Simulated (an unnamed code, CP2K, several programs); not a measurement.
**Many methods on one cell: SrSn2As2 (R-3m)**

A 5-atom cell of SrSn2As2 started from a crystallographic database, relaxed with r2SCAN+rVV10 in the unnamed code, was computed with several methods. It is trigonal, R-3m (No. 166); conventional cell a = 4.226 Å, c = 26.619 Å, 27.45 Å³ an atom. Around Sr lie 6 As at 3.13 Å; around Sn lie 3 As at 2.79 Å; around As lie 3 Sn at 2.79 Å and 3 Sr at 3.13 Å. (Simulation; spin polarisation is off.)

```yaml
crystal:
  lattice:
    - [2.11308, 1.21999, 8.87301]
    - [-2.11308, 1.21999, 8.87301]
    - [0.00000, -2.43998, 8.87301]
  atoms:
    - { symbol: Sr, position: [0.00000, 0.00000, 0.00000] }
    - { symbol: Sn, position: [0.20869, 0.20869, 0.20869] }
    - { symbol: Sn, position: [0.79131, 0.79131, 0.79131] }
    - { symbol: As, position: [0.40712, 0.40712, 0.40712] }
    - { symbol: As, position: [0.59288, 0.59288, 0.59288] }
```

Gaps and times are for a single point on this cell; volume and bulk modulus come from each method's own relaxation or energy curve at fixed shape, which is too stiff where a cell has free coordinates or axes. Times are rough, from shared hosts (Arm Neoverse V2), and each method has its own mesh and cell size. A double dagger marks a value from a curve with shape and coordinates held. A star marks a curve whose lowest point is an end point. Gaps from k meshes are read at a limited set of points (mesh, symmetry points, PBE's band edges), so each method's own least gap may be somewhat smaller. Minimal bases can be far off for gaps. Curves at held shape can't give the bulk modulus of a layered or molecular crystal, so none is listed. d marks a direct gap, i an indirect one (no mark: not told apart), a dash a value that wasn't computed or didn't pass its checks.

```json
{"method": "light PBE (260 eV and a coarse mesh)", "kind": "light plane-wave", "gap (eV)": "0", "own volume (Å³/atom)": "–", "bulk modulus (GPa)": "–", "atoms computed": "5", "processor time": "2.9 s"}
{"method": "PBE", "kind": "semilocal", "gap (eV)": "overlap 0.02", "own volume (Å³/atom)": "–", "bulk modulus (GPa)": "–", "atoms computed": "5", "processor time": "21 s"}
{"method": "PBE/SZV (CP2K)", "kind": "small basis", "gap (eV)": "overlap 0.18", "own volume (Å³/atom)": "30.59*‡", "bulk modulus (GPa)": "–", "atoms computed": "5"}
{"method": "r2SCAN", "kind": "semilocal", "gap (eV)": "0.02", "own volume (Å³/atom)": "–", "bulk modulus (GPa)": "–", "atoms computed": "5", "processor time": "46 s"}
{"method": "PBE/DZVP (CP2K)", "kind": "small basis", "gap (eV)": "overlap 0.02", "own volume (Å³/atom)": "28.91‡", "bulk modulus (GPa)": "–", "atoms computed": "5"}
```

Runs without a result: GLLB-SC (GPAW) (single point).

With PBE and r2SCAN the bands overlap or touch, or nearly. Semilocal functionals can close a real gap, so this doesn't show a metal; small gaps of other methods may in turn close between the points read or with spin-orbit coupling, and the solid may be a semimetal.

Spin-orbit coupling is left out, which matters wherever the heavy atoms make up the band edges.
